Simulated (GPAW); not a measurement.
Ru:

```
Ru
1.0
     2.70580    0.00000    0.00000
    -1.35290    2.34329    0.00000
     0.00000    0.00000    4.28190
Ru
2
Direct
  0.66667 0.33333 0.75000
  0.33333 0.66667 0.25000
```

```yaml
Program: GPAW 26.7.0
Task: relaxation of cell and atoms
Functional: BLYP
Dispersion: D4
Potentials_or_basis: PAW data sets generated in the run's folder for this functional
Cutoff: 600 eV
Basis: pw
k_mesh: 8 × 8 × 5
Occupations: fermi-dirac, width 0.05 eV
Spin: no spin polarisation
```

At the start: pressure 4.4 GPa; volume 13.57 Å³/atom.

Problem. Where does the relaxation end?

Solution. Over 5 steps the energy falls by 3.2 meV/atom and the volume is 13.77 Å³/atom (+1.5 %); space group P6_3/mmc (No. 194, to 0.05 Å).

The path:
```tsv
step	energy change (eV)	largest force (eV/Å)	pressure (GPa)	volume (Å³)
1	0.0000	0.0000	4.42	27.15
2	-0.0048	0.0002	1.89	27.37
3	-0.0063	0.0001	0.01	27.54
4	-0.0064	0.0000	-0.04	27.54
5	-0.0064	0.0002	-0.03	27.54
```

Final structure:
```
Ru
1.0
     2.72141    0.00000    0.00000
    -1.36070    2.35681    0.00000
     0.00000    0.00000    4.29432
Ru
2
Direct
  0.66667 0.33333 0.75000
  0.33333 0.66667 0.25000
```

Caveat: the real-space grid changes only in steps as the cell moves; pairwise dispersion overbinds metals, which lowers pressure and volume.

Run time: the BLYP+D4 cell relaxation behind this (2 atoms in its input) took 93 s of wall time on one thread of Arm Neoverse N1. The host was shared, so the time is rough.
